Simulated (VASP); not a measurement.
MoSe2: relaxation of cell and atoms with PBE

The system is MoSe2.

```
Mo Se
1.0
     1.64600    0.95032    6.46400
    -1.64600    0.95032    6.46400
     0.00000   -1.90064    6.46400
Mo Se
1 2
Direct
  0.66670 0.66670 0.66670
  0.25037 0.25037 0.25037
  0.41670 0.41670 0.41670
```

Measurements of this composition are mostly on another form, of space group No. 194.

| Property | Result |
| --- | --- |
| Program | VASP 6.6.1 |
| Task | relaxation of cell and atoms |
| Functional | PBE |
| Potentials or basis | VASP PAW PBE potentials, release 64 (Mo_sv, Se) |
| Cutoff | 520 eV |
| k mesh | 9 × 9 × 9 |
| Occupations | gaussian, width 0.1 eV |
| Spin | no spin polarisation |
| Further INCAR settings | ALGO = Normal; EDIFF = 1e-06; IBRION = 2; EDIFFG = -0.01; NSW = 90; ISIF = 3 |

The relaxed volume is 23.06 Å³/atom. The relaxed cell is a = 7.481 Å, b = 7.481 Å, c = 7.481 Å, α = 25.67°, β = 25.67°, γ = 25.67°. The space group after relaxing (to 0.05 Å) is R3m (No. 160) and the energy gained by relaxing is 40.0 meV/atom. The ionic steps are 30, the pressure after relaxing is 0.0 GPa and the largest force after relaxing is 0.008 eV/Å. The band gap on the k mesh is 1.36 eV, indirect (least direct gap 1.44 eV).

Forces on the atoms (eV/Å):
```
Mo   0.000  0.000  0.000
Se   0.000  0.000  0.008
Se   0.000  0.000 -0.008
```

Step by step:
```tsv
step	energy change (eV)	largest force (eV/Å)	pressure (GPa)	volume (Å³)
1	0.0000	1.1657	7.98	60.67
2	0.2344	1.9217	-10.97	69.92
3	-0.0956	0.1600	-0.30	63.69
4	-0.0958	0.1154	0.01	63.56
5	-0.0958	0.0952	0.14	63.50
6	-0.0978	0.1040	0.22	63.57
7	-0.1009	0.1972	0.47	63.79
8	-0.1022	0.1824	0.37	63.98
9	-0.1056	0.1629	0.10	64.53
10	-0.1093	0.2798	-0.36	65.63
11	-0.1096	0.3284	-0.55	66.10
12	-0.1107	0.3098	-0.47	66.23
13	-0.1133	0.2672	-0.24	66.62
14	-0.1160	0.1785	0.26	67.40
15	-0.1161	0.1880	0.40	67.62
16	-0.1176	0.0942	0.17	68.02
17	-0.1184	0.1283	-0.17	68.66
18	-0.1190	0.0975	-0.18	68.78
19	-0.1196	0.0798	-0.18	69.06
20	-0.1198	0.0205	0.16	68.99
21	-0.1198	0.0252	0.09	69.00
22	-0.1199	0.0130	0.08	69.07
23	-0.1199	0.0041	0.05	69.15
24	-0.1199	0.0019	0.05	69.14
25	-0.1199	0.0006	0.05	69.13
26	-0.1199	0.0010	0.08	69.14
27	-0.1199	0.0018	0.05	69.14
28	-0.1199	0.0120	-0.03	69.19
29	-0.1199	0.0100	-0.03	69.18
30	-0.1199	0.0080	-0.01	69.18
```

Final structure:
```xyz
3
Lattice="1.6618 0.9595 7.2308 -1.6618 0.9595 7.2308 0.0000 -1.9189 7.2308" Properties=species:S:1:pos:R:3 pbc="T T T"
Mo    0.0000    0.0000   14.4649
Se    0.0000    0.0000    5.5640
Se    0.0000    0.0000    8.9038
```

Levels at points of the mesh, in eV from the valence-band top:
```tsv
k point	band 10	band 11	band 12	band 13	band 14	band 15	band 16	band 17
(0.00, 0.00, 0.00)	-1.24	-1.23	-1.23	-0.59	2.73	2.73	2.99	2.99
```

Wall time 23 min on 1 thread of Intel(R) Xeon(R) 6975P-C (Granite Rapids) (shared host), peak memory 0.43 GiB.

Caveat: an odd mesh through Γ misses points on the zone boundary, where band edges often lie; the volume moved by +14 % from the deposited cell, more than functionals usually miss. PBE usually gives volumes a little too large and moduli too small.
